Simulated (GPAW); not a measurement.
Here is a GPAW 26.7.0 calculation.

The input run.py:

```python
import numpy as np
from ase.dft.bandgap import bandgap
from ase.io import read, write
from gpaw import GPAW, PW
from gpaw.spinorbit import soc_eigenstates

atoms = read('GaP.cif')

calc = GPAW(mode=PW(600),
            xc={'name': 'vdW-DF', 'backend': 'libvdwxc'},
            kpts={'size': (6, 6, 3), 'gamma': True},
            occupations={'name': 'fermi-dirac', 'width': 0.05},
            nbands=18,
            convergence={'density': 1e-05, 'energy': 1e-05},
            maxiter=150,
            txt='gpaw.txt')
atoms.calc = calc
energy = atoms.get_potential_energy()
forces = atoms.get_forces()
calc.write('gs.gpw')
write('result.traj', atoms)
print(f'Energy: {energy:.6f} eV')
print('Forces (eV/A):')
print(forces.round(4))
print('Fermi level:', round(calc.get_fermi_level(), 4), 'eV')
print(f'Gap: {bandgap(calc)[0]:.4f} eV, direct: {bandgap(calc, direct=True)[0]:.4f} eV')

path = atoms.cell.bandpath('GMKGALHA,LM,KH', npoints=100, eps=1e-4)
bs_calc = calc.fixed_density(kpts=path, symmetry='off', nbands=33,
                             convergence={'bands': 'CBM+6.0', 'eigenstates': 1e-6}, txt='bands.txt')
bs = bs_calc.band_structure()
bs.write('bs.json')
print(f'Gap on the path: {bandgap(bs_calc)[0]:.4f} eV')

soc = soc_eigenstates(bs_calc, theta=0, phi=0)
np.savetxt('soc_bands.dat', soc.eigenvalues(), fmt='%.4f')
mesh = soc_eigenstates('gs.gpw', theta=0, phi=0)
np.savetxt('soc_mesh.dat', mesh.eigenvalues(), fmt='%.4f')
print('Fermi level with spin-orbit coupling:', round(mesh.fermi_level, 4), 'eV')
```

GaP.cif

```cif
data_GaP
_cell_length_a 3.84171888
_cell_length_b 3.84171888
_cell_length_c 6.33293273
_cell_angle_alpha 90.00000000
_cell_angle_beta 90.00000000
_cell_angle_gamma 120.00000000
_space_group_name_H-M_alt 'P6_3mc'
_space_group_name_Hall 'P 6c -2c'
_space_group_IT_number 186
loop_
_space_group_symop_operation_xyz
'x,y,z'
'x-y,x,z+1/2'
'-y,x-y,z'
'-x,-y,z+1/2'
'-x+y,-x,z'
'y,-x+y,z+1/2'
'y,x,z+1/2'
'x,x-y,z'
'x-y,-y,z+1/2'
'-y,-x,z'
'-x,-x+y,z+1/2'
'-x+y,y,z'
loop_
_atom_site_label
_atom_site_type_symbol
_atom_site_symmetry_multiplicity
_atom_site_Wyckoff_symbol
_atom_site_fract_x
_atom_site_fract_y
_atom_site_fract_z
_atom_site_occupancy
Ga1 Ga 2 b 0.3333333333 0.6666666667 0.0000544900 1
P1 P 2 b 0.3333333333 0.6666666667 0.3739455100 1
```

Potentials or basis: GPAW PAW data sets (gpaw-data 1.2.1), pw.

Command:

```sh
$ OMP_NUM_THREADS=1 python run.py
```

Q: What does it give for the largest force?

A: 0.033 eV/Å.

Q: Predict the band gap on the k mesh.

A: 1.51 eV, direct.

Levels at the corners of the path, in eV from the valence-band top:
```
point  band 12  band 13  band 14  band 15  band 16  band 17  band 18  band 19  band 20  band 21
    Γ    -0.22    -0.05    -0.05     0.00     0.00     1.51     1.51     1.96     1.96     3.67
    M    -2.72    -2.43    -2.43    -1.21    -1.21     1.67     1.67     2.99     2.99     3.90
    K    -3.07    -3.07    -3.06    -2.84    -2.84     2.36     2.36     4.99     5.04     5.04
    Γ    -0.22    -0.05    -0.05     0.00     0.00     1.51     1.51     1.96     1.96     3.67
    A    -0.75    -0.68    -0.68    -0.68    -0.68     2.28     2.28     2.28     2.28     4.46
    L    -2.17    -2.08    -2.08    -2.08    -2.08     1.81     1.81     1.81     1.81     3.19
    H    -3.89    -1.74    -1.74    -1.73    -1.73     2.60     2.60     2.62     2.62     4.93
    A    -0.75    -0.68    -0.68    -0.68    -0.68     2.28     2.28     2.28     2.28     4.46
    L    -2.17    -2.08    -2.08    -2.08    -2.08     1.81     1.81     1.81     1.81     3.19
    M    -2.72    -2.43    -2.43    -1.21    -1.21     1.67     1.67     2.99     2.99     3.90
    K    -3.07    -3.07    -3.06    -2.84    -2.84     2.36     2.36     4.99     5.04     5.04
    H    -3.89    -1.74    -1.74    -1.73    -1.73     2.60     2.60     2.62     2.62     4.93
```

Caveat: spin-orbit coupling was added after a scalar SCF, so levels and gaps hold it while energy, forces, pressure and moments don't; this program's spin-orbit splittings come out too wide for heavy elements; the PAW data sets were made with another functional, which shifts forces and pressure a little.

Time and hardware: the vdW-DF band structure behind this (4 atoms in its input) took 97 s (wall time) on one thread of Arm Neoverse V1. The host was shared with other jobs.
